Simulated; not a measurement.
# Nb₂O₅ under pressure

Method: DFT r2SCAN, scalar-relativistic, plane waves, PAW. Settings: 500 eV cutoff, 6×6×6 k-mesh, Gaussian smearing of 0.02 eV, no spin polarisation.

Starting point, cell and atoms relaxed:

```
CELL_PARAMETERS angstrom
6.44747 -1.91193 0.00769
6.44747 1.91193 0.00769
-0.05359 0.00000 3.98238
ATOMIC_POSITIONS crystal
Nb 0.85365 0.85365 0.93349
Nb 0.14635 0.14635 0.06651
O 0.85121 0.85121 0.48794
O 0.14879 0.14879 0.51206
O 0.00000 0.00000 0.00000
O 0.68479 0.68479 0.00397
O 0.31521 0.31521 0.99603
```

Cell and atoms are relaxed at each pressure within the symmetry of the start, at zero temperature, so transitions that lower the symmetry aren't seen. The k-mesh given is that at zero pressure and may differ at others. a, b and c are the lengths of the cell vectors above. Gaps are generalised Kohn–Sham gaps over the whole zone.

```tsv
P (GPa)	V (Å³/atom)	V/V0	a (Å)	b (Å)	c (Å)
-2	14.22	1.014	6.744	6.744	4.012
0	14.03	1.000	6.725	6.725	3.983
2	13.85	0.988	6.705	6.705	3.958
5	13.63	0.971	6.675	6.675	3.930
10	13.30	0.948	6.624	6.624	3.894
20	12.75	0.909	6.516	6.516	3.848
```

Question: What bulk modulus and pressure derivative fit these points?

Answer: A third-order Birch–Murnaghan fit gives B0 = 159 GPa and B0' = 5.8.

Question: What does pressure do to the gap?

Answer: The gaps are 2.78 eV at -2 GPa, 2.74 eV at 0 GPa, 2.70 eV at 2 GPa, 2.68 eV at 5 GPa, 2.66 eV at 10 GPa, 2.71 eV at 20 GPa.

Run times: 11 of the runs behind this (inputs of 7 atoms) took 18 to 79 s of wall time each (median 41 s), on 2 threads of Arm Neoverse V2 or virtual AMD Turin (Zen 5). Of these: r2SCAN cell relaxation, 79 s. Launch command: `dft run input.yaml --threads 2 --pin off --max-ram 5120MiB --backend cpu --events-out ev --progress --plain --runs-dir out`. The hosts were shared, so the times are rough. The program was a development build.
